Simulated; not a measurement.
# Ir (fcc type): a single-point run

Aim: a sound single-point run of Ir (fcc type).

Program: an electronic-structure code. Level of theory: DFT, PBEsol, all-electron PAW with datasets made for the crystal, scalar-relativistic. These are calculated values, not measurements.

1 further run of the same task is left out (set aside as unsound or not needed). Runs told in other sessions of the task aren't counted.

**What is known from experiment.**

Iridium (fcc metal, Fm-3m): electronic spectra and dielectric response

Iridium is a face-centred cubic metal held together largely by a broad, partly filled 5d band that crosses the Fermi level, so its low-energy optical response joins free-carrier and interband parts. Reflectivity of a sputtered polycrystalline film on oxidised silicon at room temperature, analysed by Kramers–Kronig transformation and Drude–Lorentz fitting, gives a bound-charge dielectric constant at zero frequency of 48 ± 10 [3]. This excludes the Drude term and corresponds to the interband part of a calculated response. Because the crystal is cubic, the film gives the same optical information as a single crystal [3]. The interband absorption peaks include those at 1.0, 1.9, 3.1 and 4.2 eV; they are assigned to transitions from occupied to empty 5d bands with the help of a calculated density of states [3].

Valence-band photoemission on iridium powder places the d-band centre at −3.99 eV relative to the Fermi level [4]. The spectrum samples occupied states only, so a centre taken over the whole d band would lie higher.

The empty 5d states appear at the L₃ edge. The fitted white-line maximum of a powder at room temperature is at 11218.1 ± 0.1 eV [1], while the first derivative for a metal foil gives a threshold of 11215.8 eV [2]. The two mark different points of the edge and need not coincide.

For the metallic component of the 4f₇/₂ and 4f₅/₂ core levels, photoemission gives about 61.0 and 64.0 eV in an anodised Ir(Ni) film on glassy carbon [5], and 60.8 and 63.8 eV in a partly oxidised film grown by atomic layer deposition on NiO/Ni/ZrO₂/n-Si [6]. The spin-orbit splitting is 3.0 eV in both.

Sources

[1] "Spin-Orbit Coupling in Iridium-Based 5d Compounds Probed by X-ray Absorption Spectroscopy" (2012, arXiv:1205.6540)
[2] "Iridium Single Atoms to Nanoparticles: Nurturing the Local Synergy with Cobalt‐Oxide Supported Palladium Nanoparticles for Oxygen Reduction Reaction" (2024, doi:10.1002/advs.202404076)
[3] "Dielectric constants of Ir, Ru, Pt, and IrO2: Contributions from bound charges" (2006, arXiv:cond-mat/0607027)
[4] "Sub-10-nm-sized Au@AuxIr1−x metal-core/alloy-shell nanoparticles as highly durable catalysts for acidic water splitting" (2024, doi:10.1093/nsr/nwae056)
[5] "Oxygen Evolution Reaction at IrO2/Ir(Ni) Film Electrodes Prepared by Galvanic Replacement and Anodization: Effect of Precursor Ni Film Thickness" (2019, doi:10.3390/molecules24112095)
[6] "Atomically dispersed iridium catalysts on silicon photoanode for efficient photoelectrochemical water splitting" (2023, doi:10.1038/s41467-023-36335-0)

The runs below aren't set against these values.

## 1. The structure to begin with

It takes space group Fm-3m (No. 225, cubic). Conventional cell: a = 3.832 Å, b = 3.832 Å, c = 3.832 Å, α = 90.00°, β = 90.00°, γ = 90.00°. Ir (site symmetry m-3m) is surrounded by 12 Ir at 2.71 Å.

Coordinates:

```cif
data_structure
_symmetry_space_group_name_H-M 'P 1'
_symmetry_Int_Tables_number 1
_cell_length_a 2.7094
_cell_length_b 2.7094
_cell_length_c 2.7094
_cell_angle_alpha 60.000
_cell_angle_beta 60.000
_cell_angle_gamma 60.000
_cell_volume 14.06
loop_
_atom_site_label
_atom_site_type_symbol
_atom_site_fract_x
_atom_site_fract_y
_atom_site_fract_z
_atom_site_occupancy
Ir1 Ir 0.00000 0.00000 0.00000 1
```

## 2. Input and run

The input, input.yaml:

```yaml
crystal:
  lattice:
    - [0.0, 1.9158328124, 1.9158328124]
    - [1.9158328124, 0.0, 1.9158328124]
    - [1.9158328124, 1.9158328124, 0.0]
  atoms:
    - { symbol: Ir, position: [0.0, 0.0, 0.0] }
kpoints:
  mp_grid: { grid: [19, 19, 19] }
scf:
  occupations: { method: fermi_dirac, width: 0.1 }
  max_iter: 75
hamiltonian:
  xc: pbesol
  pseudopotentials: { kind: all_electron, datasets: crystal }
output:
  forces: true
  stress: true
  eigenvalues: true
magnetization:
  spin_polarized: true
  initial_magnetization: 1
```

Started as:

```sh
> dft run input.yaml --threads 1 --pin off --max-ram 2048MiB --backend cpu --events-out ev --progress --plain --runs-dir out
```

Q: Will this input give a usable result? If not, why, and what should change?

The run converged and reported no error, with warnings (crystal datasets made, seeded moment not kept). Its log warns: «the starting moments were not kept: the SCF closed with an absolute magnetisation of 6.2e-9 μB, where they sum to 1 μB in size (1 site). That is at most 0.1 of that sum ...»

In the input, magnetization.spin_polarized is true; magnetization.initial_magnetization is 1. A typed moment is only a start; here the run ends at the energy of the run without it (within 1 meV an atom), so the result stands.

No remedy is needed.

Cost: of two timed runs behind this, the shorter needed 11 s of wall time and the longer 54 s, on one thread of Arm Neoverse V1. The hosts were shared, so the times are rough. The program was a development build.
